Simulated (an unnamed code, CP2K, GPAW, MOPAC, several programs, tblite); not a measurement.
**ZnPS3 from cheap methods to r2SCAN**

Aim: run ZnPS3 through methods of unlike cost and see what each gets, and at what price.

Method: no spin polarisation, static lattice; gaps from single points on the cell relaxed beforehand with r²SCAN+rVV10, in MOPAC, tblite, CP2K, the unnamed code, GPAW (versions at each run).

**1. The starting structure**

The structure is monoclinic, space group C2/m (No. 12). Conventional cell: a = 5.945 Å, b = 10.297 Å, c = 6.756 Å, α = 90.00°, β = 106.94°, γ = 90.00°. Zn (site symmetry 2) is surrounded by 6 S at 2.55 Å. Around P (site symmetry m) lie 3 S at 2.03 Å and 1 P at 2.19 Å. Around S (site symmetry 1) lie 1 P at 2.03 Å and 2 Zn at 2.55 Å. S (site symmetry m) is surrounded by 1 P at 2.03 Å and 2 Zn at 2.55 Å.

Coordinates:

```xyz
10
Lattice="2.9727 -5.1485 -0.0009 2.9727 5.1485 -0.0009 -1.9659 0.0000 6.4638" Properties=species:S:1:pos:R:3 pbc="T T T"
Zn    2.9727   -1.7239   -0.0009
Zn    2.9727    1.7239   -0.0009
P     3.9766    0.0000    5.3647
P     0.0028    0.0000    1.0972
S     2.9949    1.7044    4.8629
S     0.9845    1.7044    1.5990
S     3.9775    0.0000    1.5904
S     0.0019    0.0000    4.8715
S     0.9845   -1.7044    1.5990
S     2.9949   -1.7044    4.8629
```

The structure type (database structure) is imposed and need not be the compound's stable one.

**Question.** The methods are PM6, PM7, GFN1-xTB (tblite), GFN2-xTB (tblite), PBE/DZVP, PBE/SZV, coarse PBE, GLLB-SC, PBE, r2SCAN. What gap does r2SCAN give on this cell, and which other methods (full PBE left aside) come nearest to r2SCAN and farthest in gap?

```
                                      quantity                                         value
                                        r2SCAN                                   gap 2.53 eV
gap: nearest and farthest of the other methods  GFN2-xTB (tblite) (-0.08 eV), PM7 (+4.14 eV)
```

In words: Among the 8 methods compared for the gap (full PBE left aside), GFN2-xTB (tblite) is nearest to r2SCAN and PM7 farthest. A minimal basis or a coarse cutoff and mesh shifts results by its own error, so closeness to r2SCAN can be chance. Cluster runs see only the k-points that fold onto the zone centre, so their gaps can miss the band edges. GLLB-SC is compared with its derivative discontinuity added. No r2SCAN modulus is at hand, so moduli aren't ranked. CPU times: 3.3 s (coarse PBE); r2SCAN (71 s). r2SCAN is a yardstick, not the truth: it usually gives gaps below the measured ones.

Hardware for the timed runs behind this: 1 to 2 threads of Arm Neoverse V1. The hosts were shared, and the unnamed code was a development build.
